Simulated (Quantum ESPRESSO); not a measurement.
# CuO (Tenorite) under changes of volume

One of the cells (10.163 Å³/atom); the others are scaled copies at fixed shape and fractional positions:

```
CELL_PARAMETERS angstrom
2.34465 -1.71340 0.00000
2.34465 1.71340 0.00000
-0.86055 0.00000 5.05944
ATOMIC_POSITIONS crystal
Cu 0.49680 0.00320 0.50000
Cu 0.00320 0.49680 0.00000
O 0.40560 0.57140 0.75370
O 0.57140 0.40560 0.25370
```

```yaml
Program: Quantum ESPRESSO 7.5
Functional: LDA
Potentials_or_basis: GBRV 1.5 LDA
Cutoff: 762 eV
Density_cutoff: 6095 eV
k_mesh: 10 × 10 × 5
Occupations: fermi-dirac, width 0.05 eV
Spin: no spin polarisation
```

```tsv
volume (Å³/atom)	energy over the lowest point (meV/atom)	pressure (GPa)	largest force (eV/Å)
9.553	1.89	3.3	0.901
9.756	0.00	-1.2	0.829
9.959	3.47	-5.2	0.802
10.163	11.72	-8.7	0.793
10.366	24.21	-11.9	0.792
10.569	?	?	?
10.772	60.04	-17.1	0.804
```

Problem. What does the run at 10.569 Å³/atom give?

Solution. Energy over the lowest point 40.46 meV/atom; pressure -14.6 GPa; largest force 0.796 eV/Å.

Worked out: A Birch-Murnaghan fit of order 3 (a polynomial in V^(-2/3)) to the other rows has its minimum at 9.72 Å³/atom with B0 = V·E''(V) = 206 GPa and B' = 4.6 at fixed shape and positions, which overstates the stiffness. It gives 40.45 meV/atom at 10.569 Å³/atom, against the run's 40.46, and -dE/dV = -14.2 GPa, against -14.6.

Energies are extrapolated to zero smearing.

Caveats: the run has no spin polarisation.

Run times: 7 timed runs behind this (LDA single point; inputs of 4 atoms) needed 74 to 98 s of wall time each (median 95 s), on 2 MPI ranks of Arm Neoverse V2. Launch command: `OMP_NUM_THREADS=1 mpirun -n 2 pw.x -nk 2 -in pw.in > pw.out`. The hosts were shared with other jobs, which can slow a run.
